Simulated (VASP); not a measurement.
# CdIn2S4 (Fd-3m) in VASP: single point with PBE0

Aim: the single point of CdIn2S4 with PBE0.

Program: VASP 6.6.1. These are calculated values, not measurements. Logs are shortened: lines on timing, memory, paths and dates and some standing lists are left out, and cuts for length are marked.

## Step 1: The cell of the first run

It takes space group Fd-3m (No. 227, cubic). The conventional cell has a = 10.797 Å, b = 10.797 Å, c = 10.797 Å, α = 90.00°, β = 90.00°, γ = 90.00°. Cd (site symmetry -43m) has 4 S at 2.54 Å within 3.4 Å. In (site symmetry -3m) has 6 S at 2.59 Å within 3.4 Å. S (site symmetry 3m) has 1 Cd at 2.54 Å and 3 In at 2.59 Å and 3 S at 3.48 Å within 3.5 Å.

## Step 2: Single point, PBE0

POSCAR

```
CdIn2S4
1.0
    0.0000000000      5.3985000000      5.3985000000
    5.3985000000      0.0000000000      5.3985000000
    5.3985000000      5.3985000000      0.0000000000
Cd In S
2 4 8
Direct
    0.0000000000      0.0000000000      0.0000000000
    0.2500000000      0.2500000000      0.2500000000
    0.6250000000      0.6250000000      0.6250000000
    0.1250000000      0.6250000000      0.6250000000
    0.6250000000      0.6250000000      0.1250000000
    0.6250000000      0.1250000000      0.6250000000
    0.3860000000      0.3860000000      0.3860000000
    0.4080000000      0.8640000000      0.8640000000
    0.3860000000      0.3860000000      0.8420000000
    0.8640000000      0.4080000000      0.8640000000
    0.8420000000      0.3860000000      0.3860000000
    0.8640000000      0.8640000000      0.8640000000
    0.3860000000      0.8420000000      0.3860000000
    0.8640000000      0.8640000000      0.4080000000
```

INCAR.step1

```
SYSTEM = CdIn2S4
  PREC = Accurate
  ENCUT = 400
  EDIFF = 1E-5
  ISMEAR = 0
  SIGMA = 0.01
  LREAL = .False.
  LASPH = .True.
  NELM = 120
  ALGO = Normal
  ISIF = 2
  LWAVE = .True.
  NBANDS = 75
  GGA = PE
  GGA_COMPAT = .False.
```

INCAR.step2

```
SYSTEM = CdIn2S4
  PREC = Accurate
  ENCUT = 400
  EDIFF = 1E-6
  ISMEAR = 0
  SIGMA = 0.01
  LREAL = .False.
  LASPH = .True.
  NELM = 120
  ALGO = Normal
  ISIF = 2
  LWAVE = .False.
  LCHARG = .True.
  GGA = PE
  LHFCALC = .True.
  AEXX = 0.25
  PRECFOCK = Fast
  LELF = .True.
  LVHAR = .True.
  NBANDS = 75
  ISTART = 1
  GGA_COMPAT = .False.
```

KPOINTS

```
regular mesh
0
Gamma
  2 2 2
  0 0 0
```

Potentials or basis: VASP PAW PBE potentials, release 64 (Cd, In_d, S).

The run is started by

```console
cat potpaw_PBE.64/Cd/POTCAR potpaw_PBE.64/In_d/POTCAR potpaw_PBE.64/S/POTCAR > POTCAR
cp INCAR.step1 INCAR
mpirun -np 1 vasp_std > vasp.out
cp INCAR.step2 INCAR
mpirun -np 1 vasp_std > vasp.out
```

OUTCAR:

```text
SYSTEM = CdIn2S4
   PREC = Accurate
   ENCUT = 400
   EDIFF = 1E-6
   ISMEAR = 0
   LREAL = .False.
   LASPH = .True.
   NELM = 120
   ISIF = 2
   GGA = PE
   LHFCALC = .True.
   AEXX = 0.25
   PRECFOCK = Fast
   ISTART = 1

 ion  position               nearest neighbor table
   1  0.000  0.000  0.000-   8 2.54  10 2.54  14 2.54  12 2.54
   2  0.250  0.250  0.250-   9 2.54  11 2.54  13 2.54   7 2.54
   3  0.625  0.625  0.625-   8 2.59   9 2.59  10 2.59  11 2.59  13 2.59  14 2.59   4 3.82   5 3.82
                             6 3.82   5 3.82   6 3.82   4 3.82
   4  0.125  0.625  0.625-   7 2.59  12 2.59  10 2.59   9 2.59  13 2.59  14 2.59   3 3.82   5 3.82
                             6 3.82   3 3.82   5 3.82   6 3.82
   5  0.625  0.625  0.125-   7 2.59  12 2.59  10 2.59  11 2.59   8 2.59  13 2.59   3 3.82   3 3.82
                             4 3.82   6 3.82   6 3.82   4 3.82
   6  0.625  0.125  0.625-   7 2.59  12 2.59   9 2.59  11 2.59   8 2.59  14 2.59   3 3.82   5 3.82
                             3 3.82   4 3.82   5 3.82   4 3.82
   7  0.386  0.386  0.386-   2 2.54   4 2.59   6 2.59   5 2.59
   8  0.408  0.864  0.864-   1 2.54   3 2.59   5 2.59   6 2.59
   9  0.386  0.386  0.842-   2 2.54   3 2.59   4 2.59   6 2.59
  10  0.864  0.408  0.864-   1 2.54   3 2.59   4 2.59   5 2.59
  11  0.842  0.386  0.386-   2 2.54   3 2.59   5 2.59   6 2.59
  12  0.864  0.864  0.864-   1 2.54   4 2.59   6 2.59   5 2.59
  13  0.386  0.842  0.386-   2 2.54   3 2.59   4 2.59   5 2.59
  14  0.864  0.864  0.408-   1 2.54   3 2.59   4 2.59   6 2.59

  LATTYP: Found a face centered cubic cell.
 ALAT       =    10.7970000000

  Lattice vectors:

 A1 = (   0.0000000000,   5.3985000000,   5.3985000000)
 A2 = (   5.3985000000,   0.0000000000,   5.3985000000)
 A3 = (   5.3985000000,   5.3985000000,   0.0000000000)

Analysis of symmetry for initial positions (statically):
=====================================================================
 Subroutine PRICEL returns:
 Original cell was already a primitive cell.

 Routine SETGRP: Setting up the symmetry group for a
 face centered cubic supercell.

 Subroutine GETGRP returns: Found 48 space group operations
 (whereof 24 operations were pure point group operations)
 out of a pool of 48 trial point group operations.

The static configuration has the point symmetry T_d .
 The point group associated with its full space group is O_h .

Analysis of symmetry for dynamics (positions and initial velocities):
=====================================================================
 Subroutine PRICEL returns:
 Original cell was already a primitive cell.

 Routine SETGRP: Setting up the symmetry group for a
 face centered cubic supercell.

 Subroutine GETGRP returns: Found 48 space group operations
 (whereof 24 operations were pure point group operations)
 out of a pool of 48 trial point group operations.

The dynamic configuration has the point symmetry T_d .
 The point group associated with its full space group is O_h .

 Subroutine INISYM returns: Found 48 space group operations
 (whereof 24 operations are pure point group operations),
 and found     1 'primitive' translations

----------------------------------------------------------------------------------------

                                     Primitive cell

  volume of cell :     314.6656

  direct lattice vectors                    reciprocal lattice vectors
     0.000000000  5.398500000  5.398500000    -0.092618320  0.092618320  0.092618320
     5.398500000  0.000000000  5.398500000     0.092618320 -0.092618320  0.092618320
     5.398500000  5.398500000  0.000000000     0.092618320  0.092618320 -0.092618320

  length of vectors
     7.634631916  7.634631916  7.634631916     0.160419636  0.160419636  0.160419636

  position of ions in fractional coordinates (direct lattice)
     0.000000000  0.000000000  0.000000000
     0.250000000  0.250000000  0.250000000
     0.625000000  0.625000000  0.625000000
     0.125000000  0.625000000  0.625000000
     0.625000000  0.625000000  0.125000000
     0.625000000  0.125000000  0.625000000
     0.386000000  0.386000000  0.386000000
     0.408000000  0.864000000  0.864000000
     0.386000000  0.386000000  0.842000000
     0.864000000  0.408000000  0.864000000
     0.842000000  0.386000000  0.386000000
     0.864000000  0.864000000  0.864000000
     0.386000000  0.842000000  0.386000000
     0.864000000  0.864000000  0.408000000

  ion indices of the primitive-cell ions
   primitive index   ion index
                 1           1
                 2           2
                 3           3
                 4           4
                 5           5
                 6           6
                 7           7
                 8           8
                 9           9
                10          10
                11          11
                12          12
                13          13
                14          14

----------------------------------------------------------------------------------------

 KPOINTS: regular mesh

Automatic generation of k-mesh.
 Grid dimensions read from file:
 generate k-points for:    2    2    2

 Generating k-lattice:

  Cartesian coordinates                     Fractional coordinates (reciprocal lattice)
    -0.046309160  0.046309160  0.046309160     0.500000000  0.000000000  0.000000000
     0.046309160 -0.046309160  0.046309160     0.000000000  0.500000000  0.000000000
     0.046309160  0.046309160 -0.046309160     0.000000000  0.000000000  0.500000000

  Length of vectors
     0.080209818  0.080209818  0.080209818

  Shift w.r.t. Gamma in fractional coordinates (k-lattice)
     0.000000000  0.000000000  0.000000000

 Subroutine IBZKPT returns following result:
 ===========================================

 Found      3 irreducible k-points:

 Following reciprocal coordinates:
            Coordinates               Weight
  0.000000  0.000000  0.000000      1.000000
  0.500000  0.000000  0.000000      4.000000
  0.500000  0.500000  0.000000      3.000000
   k-points           NKPTS =      3   k-points in BZ     NKDIM =      8   number of bands    NBANDS=     75
   number of dos      NEDOS =    301   number of ions     NIONS =     14
   total plane-waves  NPLWV = 125000
   dimension x,y,z NGX =    50 NGY =   50 NGZ =   50
   dimension x,y,z NGXF=   100 NGYF=  100 NGZF=  100
   ions per type =               2   4   8
   NGX,Y,Z   is equivalent  to a cutoff of  10.89, 10.89, 10.89 a.u.
   NGXF,Y,Z  is equivalent  to a cutoff of  21.78, 21.78, 21.78 a.u.
 SYSTEM =  CdIn2S4
   PREC   = accura    normal or accurate (medium, high low for compatibility)
   ISTART =      1    job   : 0-new  1-cont  2-samecut
   ICHARG =      0    charge: 1-file 2-atom 10-const
   ISPIN  =      1    spin polarized calculation?
   LNONCOLLINEAR =      F non collinear calculations
   LSORBIT =      F    spin-orbit coupling
   LASPH  =      T    aspherical Exc in radial PAW
   ENCUT  =  400.0 eV  29.40 Ry    5.42 a.u.  12.45 12.45 12.45*2*pi/ulx,y,z
   NELM   =    120;   NELMIN=  2; NELMDL=  0     # of ELM steps
   EDIFF  = 0.1E-05   stopping-criterion for ELM
   LREAL  =      F    real-space projection
   EDIFFG = 0.1E-04   stopping-criterion for IOM
   NSW    =      0    number of steps for IOM
   IBRION =     -1    ionic relax: 0-MD 1-quasi-New 2-CG
   NFREE  =      0    steps in history (QN), initial steepest desc. (CG)
   ISIF   =      2    stress and relaxation
   ISYM   =      3    0-nonsym 1-usesym 2-fastsym
   POTIM  = 0.5000    time-step for ionic-motion
   TEBEG  =    0.0;   TEEND  =   0.0 temperature during run
   PSTRESS=    0.0 pullay stress
   NELECT =     124.0000    total number of electrons
   NUPDOWN=      -1.0000    fix difference up-down
   EMIN   =  10.00;   EMAX   =-10.00  energy-range for DOS
   EFERMI =   0.00;   METHOD = LEGACY
   ISMEAR =     0;   SIGMA  =   0.01  broadening in eV -4-tet -1-fermi 0-gaus
   EFERMI_NEDOS =   21; number of points for ismear=-14 and -15
   IALGO  =     38    algorithm
   IMIX   =      1    mixing-type and parameters
     AMIX     =   0.40;   BMIX     =  1.00
     AMIX_MAG =   1.60;   BMIX_MAG =  1.00
  volume/ion in A,a.u.               =      22.48       151.68
  Fermi-wavevector in a.u.,A,eV,Ry     =   1.200233  2.268112 19.600004  1.440560
  Thomas-Fermi vector in A             =   2.336075
   LORBIT       =      0    0 simple, 1 ext, 2 COOP (PROOUT), +10 PAW based schemes
   GGA     = PE    functional components
   LHFCALC =     T    Hartree Fock is set to
   PRECFOCK=fast      Normal, Fast or Accurate (Low or Medium for compatibility)
   ENCUT4O =  -1.0   cutoff for four orbital integrals eV
   NKREDX  =     1    reduce k-point grid by
   NKREDY  =     1    reduce k-point grid by
   NKREDZ  =     1    reduce k-point grid by
   AEXX    =    0.2500 exact exchange contribution
   HFSCREEN=    0.0000 screening length (either q_TF or 0.3 A-1)
   HFSCREENC=   0.0000 screening length for correlation (either q_TF or 0.3 A-1)
   ENCUTFOCK=  -1.0 apply spherical cutoff to Coloumb kernel
   IVDW    =     0    specifies the selected vdW correction
   LEPSILON=     F    determine dielectric tensor
   LRPA    =     F    only Hartree local field effects (RPA)
 non-spin polarized calculation
 Gauss-broadening in eV      SIGMA  =   0.01
  energy-cutoff  :      400.00
  volume of cell :      314.67
 maximum number of plane-waves:      5769
 NGX is ok and might be reduce to    50
  NGX = 28; NGY = 28; NGZ = 28

 number of electron     123.9999948 magnetization

 Free energy of the ion-electron system (eV)
  ---------------------------------------------------
  ext. energy  EPLUGINS =         0.00000000
  ---------------------------------------------------
  free energy    TOTEN  =       -70.59413915 eV

  energy without entropy =      -70.59413915  energy(sigma->0) =      -70.59413915

 E-fermi :   2.9025     XC(G=0):  -7.6131

 val. band max:        2.8229064730   @ k =   0.5000   0.0000   0.0000
 cond. band min:       6.1067992074   @ k =   0.0000   0.0000   0.0000
 fundamental gap:      3.2838927344
 Fermi energy:         2.9025285781

 k-point     1 :       0.0000    0.0000    0.0000
  band No.  band energies     occupation
      1     -12.7931      2.00000
      2     -12.7931      2.00000
      3     -12.7931      2.00000
      4     -12.3218      2.00000
      5     -12.2991      2.00000
      6     -12.2991      2.00000
[... 66 lines left out ...]
     73      10.7781      0.00000
     74      10.7788      0.00000

 k-point     2 :       0.5000    0.0000    0.0000
  band No.  band energies     occupation
      1     -12.7870      2.00000
      2     -12.6292      2.00000
      3     -12.6292      2.00000
      4     -12.4840      2.00000
      5     -12.4840      2.00000
      6     -12.2676      2.00000
[... 66 lines left out ...]
     73      11.1150      0.00000
     74      11.1150      0.00000

 k-point     3 :       0.5000    0.5000    0.0000
  band No.  band energies     occupation
      1     -12.6640      2.00000
      2     -12.6640      2.00000
      3     -12.5811      2.00000
      4     -12.5811      2.00000
      5     -12.4130      2.00000
      6     -12.4130      2.00000
[... 66 lines left out ...]
     73      11.5895      0.00000
     74      11.5895      0.00000
 [bands above 74 left out]

------------------------ aborting loop because EDIFF is reached ----------------------------------------

  FORCE on cell =-STRESS in cart. coord.  units (eV):
  Direction    XX          YY          ZZ          XY          YZ          ZX
  --------------------------------------------------------------------------------------
  -------------------------------------------------------------------------------------
  Total        5.4496593      5.4496593      5.4496593      0.0000000      0.0000000      0.0000000
  in kB       27.7479319     27.7479319     27.7479319      0.0000000      0.0000000      0.0000000
  external PRESSURE =      27.7479319 kB  Pullay stress =       0.0000000 kB

 VOLUME and BASIS-vectors are now :
 -----------------------------------------------------------------------------
  energy-cutoff  :      400.00
  volume of cell :      314.67
      direct lattice vectors                 reciprocal lattice vectors
     0.000000000  5.398500000  5.398500000    -0.092618320  0.092618320  0.092618320
     5.398500000  0.000000000  5.398500000     0.092618320 -0.092618320  0.092618320
     5.398500000  5.398500000  0.000000000     0.092618320  0.092618320 -0.092618320

 POSITION                                       TOTAL-FORCE (eV/Angst)
 -----------------------------------------------------------------------------------
      0.00000      0.00000      0.00000        -0.000000     -0.000000     -0.000000
      2.69925      2.69925      2.69925        -0.000000     -0.000000     -0.000000
      6.74812      6.74812      6.74812        -0.000000     -0.000000     -0.000000
      6.74812      4.04887      4.04887        -0.000000     -0.000000     -0.000000
      4.04887      4.04887      6.74812        -0.000000     -0.000000     -0.000000
      4.04887      6.74812      4.04887        -0.000000     -0.000000     -0.000000
      4.16764      4.16764      4.16764        -0.243680     -0.243680     -0.243680
      9.32861      6.86689      6.86689         0.243680     -0.243680     -0.243680
      6.62936      6.62936      4.16764         0.243680      0.243680     -0.243680
      6.86689      9.32861      6.86689        -0.243680      0.243680     -0.243680
      4.16764      6.62936      6.62936        -0.243680      0.243680      0.243680
      9.32861      9.32861      9.32861         0.243680      0.243680      0.243680
      6.62936      4.16764      6.62936         0.243680     -0.243680      0.243680
      6.86689      6.86689      9.32861        -0.243680     -0.243680      0.243680
 -----------------------------------------------------------------------------------
    total drift:                                0.000004      0.000019     -0.000001

  FREE ENERGIE OF THE ION-ELECTRON SYSTEM (eV)
  ---------------------------------------------------
  free  energy   TOTEN  =       -70.5941391547 eV

  energy  without entropy=      -70.5941391547  energy(sigma->0) =      -70.59413915
```

It took 41 min on 1 thread of AMD EPYC 7R13 (Zen 3), shared host; peak memory 0.39 GiB.

What came out:

```yaml
Free_energy: -70.5941 eV
Pressure: 2.8 GPa
Largest_force: 0.422 eV/Å
Band_gap_on_the_k_mesh: 3.28 eV (least direct gap 3.33 eV)
```

Forces on the atoms (eV/Å):
```
Cd   0.000  0.000  0.000
Cd   0.000  0.000  0.000
In   0.000  0.000  0.000
In   0.000  0.000  0.000
In   0.000  0.000  0.000
In   0.000  0.000  0.000
S   -0.244 -0.244 -0.244
S    0.244 -0.244 -0.244
S    0.244  0.244 -0.244
S   -0.244  0.244 -0.244
S   -0.244  0.244  0.244
S    0.244  0.244  0.244
S    0.244 -0.244  0.244
S   -0.244 -0.244  0.244
```

Caveat: the k points lie up to 0.50 Å⁻¹ apart; the PAW data sets were made with another functional, which shifts forces and pressure a little; spin-orbit coupling is left out, which moves the levels of the heavy elements. A k mesh can miss the band edges.
